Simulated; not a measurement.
**CdBr2 (R-3m): G0W0 against its settings**

A 3-atom cell of CdBr2 started from a crystallographic database, relaxed with r2SCAN+rVV10; one-shot G0W0 without spin-orbit coupling. Calculated for a static, non-magnetic cell.

```cif
data_structure
_symmetry_space_group_name_H-M 'R-3m:H'
_symmetry_Int_Tables_number 166
_cell_length_a 3.9811
_cell_length_b 3.9811
_cell_length_c 18.8484
_cell_angle_alpha 90.000
_cell_angle_beta 90.000
_cell_angle_gamma 120.000
_cell_volume 258.71
loop_
_atom_site_label
_atom_site_type_symbol
_atom_site_symmetry_multiplicity
_atom_site_Wyckoff_symbol
_atom_site_fract_x
_atom_site_fract_y
_atom_site_fract_z
_atom_site_occupancy
Cd1 Cd 3 a 0.00000 0.00000 0.00000 1
Br1 Br 6 c 0.33333 0.66667 0.91691 1
```

Gaps are read over the mesh points alone. G0W0 here is at a finite number of bands, screening cutoff and k mesh, not at the basis limit.
```json
{"start": "r2SCAN", "potentials": "PAW", "frequency model": "contour deformation", "mesh": "6×6×6", "empty bands": "195", "screening cutoff (eV)": "100", "Kohn-Sham gap (eV)": "3.44", "G0W0 gap (eV)": "4.69"}
{"start": "r2SCAN", "potentials": "PAW", "frequency model": "contour deformation", "mesh": "6×6×6", "empty bands": "472", "screening cutoff (eV)": "180", "Kohn-Sham gap (eV)": "3.44", "G0W0 gap (eV)": "4.78"}
{"start": "r2SCAN", "potentials": "PAW", "frequency model": "contour deformation", "mesh": "6×6×6", "empty bands": "917", "screening cutoff (eV)": "260", "Kohn-Sham gap (eV)": "3.44", "G0W0 gap (eV)": "4.81"}
{"start": "HSE06", "potentials": "PAW", "frequency model": "contour deformation", "mesh": "6×6×6", "empty bands": "472", "screening cutoff (eV)": "180", "Kohn-Sham gap (eV)": "4.01", "G0W0 gap (eV)": "5.04"}
{"start": "PBE", "potentials": "PAW", "frequency model": "contour deformation", "mesh": "6×6×6", "empty bands": "472", "screening cutoff (eV)": "180", "Kohn-Sham gap (eV)": "2.81", "G0W0 gap (eV)": "4.41"}
{"start": "PBE0", "potentials": "PAW", "frequency model": "contour deformation", "mesh": "6×6×6", "empty bands": "472", "screening cutoff (eV)": "180", "Kohn-Sham gap (eV)": "4.70", "G0W0 gap (eV)": "5.25"}
{"start": "r2SCAN", "potentials": "PAW", "frequency model": "Godby-Needs pole", "mesh": "6×6×6", "empty bands": "472", "screening cutoff (eV)": "180", "Kohn-Sham gap (eV)": "3.44", "G0W0 gap (eV)": "4.79"}
{"start": "r2SCAN", "potentials": "PAW", "frequency model": "contour deformation", "mesh": "8×8×8", "empty bands": "140", "screening cutoff (eV)": "80", "Kohn-Sham gap (eV)": "3.45", "G0W0 gap (eV)": "4.65"}
```

The quasiparticle gap on this mesh is 4.81 eV (k = (0, 1/6, -1/6) to Γ), against 3.44 eV from r2SCAN: +1.37 eV. Renormalisation factors Z lie between 0.78 and 0.84.

Raising bands and cutoff together moves the gap by +0.09 eV (100 to 180 eV), then +0.03 eV (180 to 260 eV); the last step is small, which bounds nothing strictly. Starting from HSE06 (4.01 eV against r2SCAN's 3.44 eV) gives 5.04 eV, +0.26 eV from G0W0@r2SCAN at the same screening cutoff. Starting from PBE (2.81 eV against r2SCAN's 3.44 eV) gives 4.41 eV, -0.37 eV from G0W0@r2SCAN at the same screening cutoff. Starting from PBE0 (4.70 eV against r2SCAN's 3.44 eV) gives 5.25 eV, +0.47 eV from G0W0@r2SCAN at the same screening cutoff. The Godby-Needs plasmon pole differs from contour deformation by +0.01 eV. r2SCAN runs take a wave cutoff of 500 eV.

Coordinates of k points refer to the reciprocal vectors of the primitive cell of the runs.

With a shallow d shell on the cation, G0W0 converges slowly in bands and cutoff, so these values are in doubt.

Timing: 8 timed runs behind this (inputs of 3 atoms) needed 2.3 to 9.8 min of wall time each (median 3.5 min), on one NVIDIA H100 GPU, with 2 threads of AMD EPYC 7R13 (Zen 3). The hosts were shared, and the program was a development build.
